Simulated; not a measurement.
CuO:

```xyz
6
Lattice="4.1609 0.0000 0.0000 0.0000 4.1609 0.0000 0.0000 0.0000 3.8876" Properties=species:S:1:pos:R:3 pbc="T T T"
Cu    4.0675    4.1117    3.7334
Cu    0.1651    2.1891    2.0144
Cu    2.0021    4.1336    1.9668
O     0.0459    2.0922    3.7923
O     1.9197    4.1141    3.8361
O     0.1216    0.0031    2.1513
```

The cell comes from a database or a generator and needn't be the stable form of this composition.

The cell isn't the ideal one: all atoms moved at random, sigma 0.1 Å a component.

Base run:

- Program: an electronic-structure code
- Functional: PBE
- Potentials or basis: built-in PAW earlier set
- Cutoff: 1050 eV
- Density cutoff: 4200 eV
- k mesh: 7 × 7 × 7
- Occupations: fermi-dirac, width 0.05 eV
- Spin: no spin polarisation

Its results: band gap on the k mesh none (metal or under the smearing width); pressure 16.3 GPa; largest force 9.920 eV/Å.

**Question.** The run is repeated on the same cell with these changes: potentials or basis from built-in PAW earlier set to SPMS NC; cutoff from 1050 eV to 1034 eV (not typed: the program's choice for these potentials). What comes out?

**Answer.** Band gap on the k mesh none (metal or under the smearing width); pressure 16.8 GPa; largest force 10.143 eV/Å.

Caveats: an odd number of electrons without spin polarisation forces a metal; a magnetic or distorted state may lie lower; the run has no spin polarisation; semilocal functionals often make such compounds metallic where correlation or magnetic order opens a gap, which also shifts bond lengths.

Timing: of two timed runs behind this (PBE single point; inputs of 6 atoms), the shorter took 78 s of wall time and the longer 2.1 min, on 2 threads of Arm Neoverse V1. Launch command: `dft run input.yaml --threads 2 --pin off --max-ram 5632MiB --backend cpu --events-out ev --progress --plain --runs-dir out`. The hosts were shared, so the times are rough. The program was a development build.
